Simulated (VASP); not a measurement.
# MgSe (P6_3mc) in VASP: single point with PBE

Aim: the single point of MgSe with PBE.

Program: VASP 6.6.1. These are calculated values, not measurements. Logs are shortened: lines on timing, memory, paths and dates and some standing lists are left out, and cuts for length are marked.

## Step 1: Starting point

Symmetry: P6_3mc, No. 186, hexagonal system. Conventional cell: a = 4.221 Å, b = 4.221 Å, c = 6.817 Å, α = 90.00°, β = 90.00°, γ = 120.00°. Se (site symmetry 3m) has 4 Mg at 2.57 to 2.58 Å as nearest neighbours. Around Mg (site symmetry 3m) lie 4 Se at 2.57 to 2.58 Å.

The cell comes from a database or a generator and needn't be the stable form of this composition.

## Step 2: Single point, PBE

INCAR

```
PREC = Accurate
ENCUT = 500
EDIFF = 1E-7
ISMEAR = 0
SIGMA = 0.02
LREAL = False
LASPH = True
NELM = 60
ALGO = Fast
ISIF = 2
LWAVE = False
LCHARG = True
GGA = PE
LELF = True
LVHAR = True
```

KPOINTS

```
regular mesh
0
Gamma
  3 3 2
```

POSCAR

```
MgSe
1.0
    4.2214672133      0.0000000000      0.0000000000
   -2.1107336067      3.6558978480      0.0000000000
    0.0000000000      0.0000000000      6.8167178300
Se Mg
2 2
Direct
    0.3333333333      0.6666666667      0.3766877600
    0.6666666667      0.3333333333      0.8766877600
    0.3333333333      0.6666666667      0.9983122400
    0.6666666667      0.3333333333      0.4983122400
```

Potentials or basis: VASP PAW PBE potentials, release 64 (Se_GW, Mg_GW).

Run with:

```
$ cat potpaw_PBE.64/Se_GW/POTCAR potpaw_PBE.64/Mg_GW/POTCAR > POTCAR
$ mpirun -np 1 vasp_std > vasp.out
```

OUTCAR:

```text
PREC = Accurate
   ENCUT = 500
   EDIFF = 1E-7
   ISMEAR = 0
   LREAL = False
   LASPH = True
   NELM = 60
   ISIF = 2
   GGA = PE

 ion  position               nearest neighbor table
   1  0.333  0.667  0.377-   4 2.57   4 2.57   4 2.57   3 2.58
   2  0.667  0.333  0.877-   3 2.57   3 2.57   3 2.57   4 2.58
   3  0.333  0.667  0.998-   2 2.57   2 2.57   2 2.57   1 2.58
   4  0.667  0.333  0.498-   1 2.57   1 2.57   1 2.57   2 2.58

  LATTYP: Found a hexagonal cell.
 ALAT       =     4.2214672133
 C/A-ratio  =     1.6147745524

  Lattice vectors:

 A1 = (   4.2214672133,   0.0000000000,   0.0000000000)
 A2 = (  -2.1107336067,   3.6558978480,   0.0000000000)
 A3 = (   0.0000000000,   0.0000000000,   6.8167178300)

Analysis of symmetry for initial positions (statically):
=====================================================================
 Subroutine PRICEL returns:
 Original cell was already a primitive cell.

 Routine SETGRP: Setting up the symmetry group for a
 hexagonal supercell.

 Subroutine GETGRP returns: Found 12 space group operations
 (whereof  6 operations were pure point group operations)
 out of a pool of 24 trial point group operations.

The static configuration has the point symmetry C_3v.
 The point group associated with its full space group is C_6v.

Analysis of symmetry for dynamics (positions and initial velocities):
=====================================================================
 Subroutine PRICEL returns:
 Original cell was already a primitive cell.

 Routine SETGRP: Setting up the symmetry group for a
 hexagonal supercell.

 Subroutine GETGRP returns: Found 12 space group operations
 (whereof  6 operations were pure point group operations)
 out of a pool of 24 trial point group operations.

The dynamic configuration has the point symmetry C_3v.
 The point group associated with its full space group is C_6v.

 Subroutine INISYM returns: Found 12 space group operations
 (whereof  6 operations are pure point group operations),
 and found     1 'primitive' translations

----------------------------------------------------------------------------------------

                                     Primitive cell

  volume of cell :     105.2041

  direct lattice vectors                    reciprocal lattice vectors
     4.221467213  0.000000000  0.000000000     0.236884464  0.136765309  0.000000000
    -2.110733607  3.655897848  0.000000000     0.000000000  0.273530619  0.000000000
     0.000000000  0.000000000  6.816717830     0.000000000  0.000000000  0.146698165

  length of vectors
     4.221467213  4.221467213  6.816717830     0.273530619  0.273530619  0.146698165

  position of ions in fractional coordinates (direct lattice)
     0.333333333  0.666666667  0.376687760
     0.666666667  0.333333333  0.876687760
     0.333333333  0.666666667  0.998312240
     0.666666667  0.333333333  0.498312240

  ion indices of the primitive-cell ions
   primitive index   ion index
                 1           1
                 2           2
                 3           3
                 4           4

----------------------------------------------------------------------------------------

 KPOINTS: regular mesh

Automatic generation of k-mesh.
 Grid dimensions read from file:
 generate k-points for:    3    3    2

 Generating k-lattice:

  Cartesian coordinates                     Fractional coordinates (reciprocal lattice)
     0.078961488  0.045588436  0.000000000     0.333333333 -0.000000000  0.000000000
     0.000000000  0.091176873  0.000000000     0.000000000  0.333333333  0.000000000
     0.000000000  0.000000000  0.073349083     0.000000000  0.000000000  0.500000000

  Length of vectors
     0.091176873  0.091176873  0.073349083

  Shift w.r.t. Gamma in fractional coordinates (k-lattice)
     0.000000000  0.000000000  0.000000000

 Subroutine IBZKPT returns following result:
 ===========================================

 Found      6 irreducible k-points:

 Following reciprocal coordinates:
            Coordinates               Weight
  0.000000  0.000000  0.000000      1.000000
  0.333333  0.000000  0.000000      6.000000
  0.333333  0.333333  0.000000      2.000000
  0.000000  0.000000  0.500000      1.000000
  0.333333  0.000000  0.500000      6.000000
  0.333333  0.333333  0.500000      2.000000
   k-points           NKPTS =      6   k-points in BZ     NKDIM =      6   number of bands    NBANDS=     12
   number of dos      NEDOS =    301   number of ions     NIONS =      4
   total plane-waves  NPLWV =  51200
   dimension x,y,z NGX =    32 NGY =   32 NGZ =   50
   dimension x,y,z NGXF=    64 NGYF=   64 NGZF=  100
   ions per type =               2   2
   NGX,Y,Z   is equivalent  to a cutoff of  12.60, 12.60, 12.19 a.u.
   NGXF,Y,Z  is equivalent  to a cutoff of  25.20, 25.20, 24.39 a.u.
 SYSTEM =  unknown system
   PREC   = accura    normal or accurate (medium, high low for compatibility)
   ISTART =      0    job   : 0-new  1-cont  2-samecut
   ICHARG =      2    charge: 1-file 2-atom 10-const
   ISPIN  =      1    spin polarized calculation?
   LNONCOLLINEAR =      F non collinear calculations
   LSORBIT =      F    spin-orbit coupling
   LASPH  =      T    aspherical Exc in radial PAW
   ENCUT  =  500.0 eV  36.75 Ry    6.06 a.u.   7.70  7.70 12.43*2*pi/ulx,y,z
   NELM   =     60;   NELMIN=  2; NELMDL= -5     # of ELM steps
   EDIFF  = 0.1E-06   stopping-criterion for ELM
   LREAL  =      F    real-space projection
   EDIFFG = 0.1E-05   stopping-criterion for IOM
   NSW    =      0    number of steps for IOM
   IBRION =     -1    ionic relax: 0-MD 1-quasi-New 2-CG
   NFREE  =      0    steps in history (QN), initial steepest desc. (CG)
   ISIF   =      2    stress and relaxation
   ISYM   =      2    0-nonsym 1-usesym 2-fastsym
   POTIM  = 0.5000    time-step for ionic-motion
   TEBEG  =    0.0;   TEEND  =   0.0 temperature during run
   PSTRESS=    0.0 pullay stress
   NELECT =      16.0000    total number of electrons
   NUPDOWN=      -1.0000    fix difference up-down
   EMIN   =  10.00;   EMAX   =-10.00  energy-range for DOS
   EFERMI =   0.00;   METHOD = LEGACY
   ISMEAR =     0;   SIGMA  =   0.02  broadening in eV -4-tet -1-fermi 0-gaus
   EFERMI_NEDOS =   21; number of points for ismear=-14 and -15
   IALGO  =     68    algorithm
   IMIX   =      4    mixing-type and parameters
     AMIX     =   0.40;   BMIX     =  1.00
     AMIX_MAG =   1.60;   BMIX_MAG =  1.00
  volume/ion in A,a.u.               =      26.30       177.49
  Fermi-wavevector in a.u.,A,eV,Ry     =   0.873851  1.651338 10.389613  0.763615
  Thomas-Fermi vector in A             =   1.993299
   LORBIT       =      0    0 simple, 1 ext, 2 COOP (PROOUT), +10 PAW based schemes
   GGA     = PE    functional components
   LHFCALC =     F    Hartree Fock is set to
   AEXX    =    0.0000 exact exchange contribution
   IVDW    =     0    specifies the selected vdW correction
   LEPSILON=     F    determine dielectric tensor
   LRPA    =     F    only Hartree local field effects (RPA)
 non-spin polarized calculation
 RMM-DIIS sequential band-by-band and
 Gauss-broadening in eV      SIGMA  =   0.02
  energy-cutoff  :      500.00
  volume of cell :      105.20
 maximum number of plane-waves:      2719
 NGX is ok and might be reduce to    32
   NGX = 15   NGY = 15   NGZ = 25

 number of electron      15.9999999 magnetization

 Free energy of the ion-electron system (eV)
  ---------------------------------------------------
  ext. energy  EPLUGINS =         0.00000000
  ---------------------------------------------------
  free energy    TOTEN  =       -14.93843578 eV

  energy without entropy =      -14.93843578  energy(sigma->0) =      -14.93843578

 E-fermi :   0.8839     XC(G=0):  -8.1573

 val. band max:        0.7578894915   @ k =   0.0000   0.0000   0.0000
 cond. band min:       3.3958824149   @ k =   0.0000   0.0000   0.0000
 fundamental gap:      2.6379929233
 Fermi energy:         0.8838976659

 k-point     1 :       0.0000    0.0000    0.0000
  band No.  band energies     occupation
      1     -10.9068      2.00000
      2     -10.3241      2.00000
      3      -2.5053      2.00000
      4       0.2564      2.00000
      5       0.2564      2.00000
      6       0.6976      2.00000
      7       0.6976      2.00000
      8       0.7579      2.00000
      9       3.3959      0.00000
     10       4.6589      0.00000
     11       7.5326      0.00000
     12       7.5327      0.00000

 k-point     2 :       0.3333    0.0000    0.0000
  band No.  band energies     occupation
      1     -10.5321      2.00000
      2     -10.1748      2.00000
      3      -1.9390      2.00000
      4      -1.5904      2.00000
      5      -1.2797      2.00000
      6      -0.3082      2.00000
      7       0.2326      2.00000
      8       0.4230      2.00000
      9       5.1897      0.00000
     10       5.4692      0.00000
     11       6.2585      0.00000
     12       7.8446      0.00000

 k-point     3 :       0.3333    0.3333    0.0000
  band No.  band energies     occupation
      1     -10.2103      2.00000
      2     -10.2103      2.00000
      3      -1.6674      2.00000
      4      -1.6485      2.00000
      5      -1.6485      2.00000
      6      -0.6173      2.00000
      7      -0.6173      2.00000
      8      -0.5981      2.00000
      9       5.1255      0.00000
     10       7.5792      0.00000
     11       7.5938      0.00000
     12       7.6030      0.00000

 k-point     4 :       0.0000    0.0000    0.5000
  band No.  band energies     occupation
      1     -10.6355      2.00000
      2     -10.6355      2.00000
      3      -1.2578      2.00000
      4      -1.2578      2.00000
      5       0.4681      2.00000
      6       0.4681      2.00000
      7       0.4681      2.00000
      8       0.4681      2.00000
      9       4.9150      0.00000
     10       4.9150      0.00000
     11       7.7187      0.00000
     12       7.7213      0.00000

 k-point     5 :       0.3333    0.0000    0.5000
  band No.  band energies     occupation
      1     -10.3585      2.00000
      2     -10.3585      2.00000
      3      -2.0121      2.00000
      4      -2.0121      2.00000
      5      -0.1743      2.00000
      6      -0.1743      2.00000
      7       0.0235      2.00000
      8       0.0235      2.00000
      9       5.1397      0.00000
     10       5.1397      0.00000
     11       6.6743      0.00000
     12       6.6743      0.00000

 k-point     6 :       0.3333    0.3333    0.5000
  band No.  band energies     occupation
      1     -10.2063      2.00000
      2     -10.2063      2.00000
      3      -2.1055      2.00000
      4      -2.1055      2.00000
      5      -1.2099      2.00000
      6      -1.2099      2.00000
      7       0.1970      2.00000
      8       0.1970      2.00000
      9       5.7568      0.00000
     10       5.7568      0.00000
     11       6.7387      0.00000
     12       6.7387      0.00000

------------------------ aborting loop because EDIFF is reached ----------------------------------------

  FORCE on cell =-STRESS in cart. coord.  units (eV):
  Direction    XX          YY          ZZ          XY          YZ          ZX
  --------------------------------------------------------------------------------------
  -------------------------------------------------------------------------------------
  Total        1.0338695      1.0338695      0.4933476     -0.0000000      0.0000000      0.0000000
  in kB       15.7450306     15.7450306      7.5133016     -0.0000000      0.0000000      0.0000000
  external PRESSURE =      13.0011210 kB  Pullay stress =       0.0000000 kB

 VOLUME and BASIS-vectors are now :
 -----------------------------------------------------------------------------
  energy-cutoff  :      500.00
  volume of cell :      105.20
      direct lattice vectors                 reciprocal lattice vectors
     4.221467213  0.000000000  0.000000000     0.236884464  0.136765309  0.000000000
    -2.110733607  3.655897848  0.000000000     0.000000000  0.273530619  0.000000000
     0.000000000  0.000000000  6.816717830     0.000000000  0.000000000  0.146698165

 POSITION                                       TOTAL-FORCE (eV/Angst)
 -----------------------------------------------------------------------------------
     -0.00000      2.43727      2.56777         0.000000     -0.000000      0.016921
      2.11073      1.21863      5.97613        -0.000000     -0.000000      0.016921
     -0.00000      2.43727      6.80521        -0.000000      0.000000     -0.016921
      2.11073      1.21863      3.39685         0.000000     -0.000000     -0.016921
 -----------------------------------------------------------------------------------
    total drift:                               -0.000000     -0.000000     -0.000221

  FREE ENERGIE OF THE ION-ELECTRON SYSTEM (eV)
  ---------------------------------------------------
  free  energy   TOTEN  =       -14.9384357780 eV

  energy  without entropy=      -14.9384357780  energy(sigma->0) =      -14.93843578
```

Wall time 16 s (1 thread of Intel Xeon Platinum 8488C (Sapphire Rapids), shared host); peak memory 0.2 GiB.

What came out:

- Free energy: -14.9384 eV
- Pressure: 1.3 GPa
- Largest force: 0.017 eV/Å
- Band gap on the k mesh: 2.64 eV, direct

Forces in eV/Å, atoms in the order of the input:
```
Se   0.000  0.000  0.017
Se   0.000  0.000  0.017
Mg   0.000  0.000 -0.017
Mg   0.000  0.000 -0.017
```

Levels at points of the mesh, in eV from the valence-band top:
| k point | band 5 | band 6 | band 7 | band 8 | band 9 | band 10 | band 11 | band 12 |
| --- | --- | --- | --- | --- | --- | --- | --- | --- |
| (0.00, 0.00, 0.00) | -0.50 | -0.06 | -0.06 | 0.00 | 2.64 | 3.90 | 6.77 | 6.77 |
| (0.00, 0.00, 0.50) | -0.29 | -0.29 | -0.29 | -0.29 | 4.16 | 4.16 | 6.96 | 6.96 |

Caveat: the k mesh is coarse (spacing up to 0.57 Å⁻¹), so the values aren't converged.
